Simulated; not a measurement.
# From a trial cell to the properties of ScS in the rocksalt structure

**What was measured.** A cell as deposited of cubic ScS (space group Fm-3m), temperature not stated, from the Crystallography Open Database (1970), has a = 5.166 Å and 17.23 Å³/atom.

Method: PBE, scalar-relativistic; no spin polarisation; PAW, 420 eV, Γ-centred 12×12×12 mesh, 0.05 eV Gaussian smearing; PAW files: the program's generated set soft_2.

The start was a prototype's sites filled with these elements; the Crystallography Open Database holds the compound in this structure.

The start, 1 % over the database's volume:

```
Sc S
1.0
     0.00000    2.59158    2.59158
     2.59158    0.00000    2.59158
     2.59158    2.59158    0.00000
Sc S
1 1
Direct
  0.50000 0.50000 0.50000
  0.00000 0.00000 0.00000
```

The first steps of the search for zero pressure:

| run | level | k-mesh | kind | V (Å³/atom) | P (GPa) | gap on the mesh (eV) |
| --- | --- | --- | --- | --- | --- | --- |
| 1 | PBE | 12×12×12 | fixed cell | 17.41 | 2.0 | metal |

Question: At which volume does PBE reach zero pressure?

Answer: 17.75 Å³/atom, about 2.0 % over the start.

The steps that followed:

| run | level | k-mesh | kind | V (Å³/atom) | P (GPa) | E − E(final) (meV/atom) | gap on the mesh (eV) |
| --- | --- | --- | --- | --- | --- | --- | --- |
| 2 | PBE | 12×12×12 | fixed cell | 17.64 | 0.6 | 0.2 | metal |
| 3 | PBE | 12×12×12 | fixed cell | 17.75 | 0.0 | 0.0 | metal |

Cell and atoms are those of this level's equilibrium.

The final structure (symmetry read at 0.01 Å). It takes space group Fm-3m (No. 225, cubic). The conventional cell has a = 5.217 Å, b = 5.217 Å, c = 5.217 Å, α = 90.00°, β = 90.00°, γ = 90.00°. Around Sc (site symmetry m-3m) lie 6 S at 2.61 Å. S (site symmetry m-3m) has 6 Sc at 2.61 Å as nearest neighbours. (Shells end 15 % past the nearest neighbour.)

```
atom  site  symmetry       x       y       z
  Sc    4b      m-3m  0.5000  0.0000  0.0000
   S    4a      m-3m  0.0000  0.0000  0.0000
```

At the final geometry the gap, band path included, is zero (metallic). The equation of state gives B0 = 100 GPa and B0′ = 4.3. Against the elements' standard states, run alike and uncorrected, the formation energy is -1.89 eV/atom. 

**Reading the result.**

With 17 valence electrons in the calculation's cell and no magnetic order, the bands, two electrons each, can't all be full or empty: band theory demands a metal. (Only strong correlation, outside this picture, could make a Mott insulator of it.) A formal count (Sc³⁺, S²⁻) leaves 1 electron a formula unit beyond the anions' closed shells. It goes into the bands above the anion p states, which fits the metal found.

**Against experiment.** PBE gives 5.217 Å and 17.75 Å³/atom, +3.0 % in volume (+1.0 % in length) from the database's cell. PBE usually overestimates volumes by a few per cent.

Spin polarisation wasn't tried.

Run times: 11 of the runs behind this (PBE single point; inputs of 2 atoms) needed 0.51 to 4 s of wall time each (median 0.62 s), on 4 threads of Arm Neoverse V2. Launch command: `dft run input.yaml --threads 4 --pin off --max-ram 7168MiB --backend cpu --events-out ev --progress --plain --runs-dir out`. The hosts were shared, so the times are rough. The program was a development build.
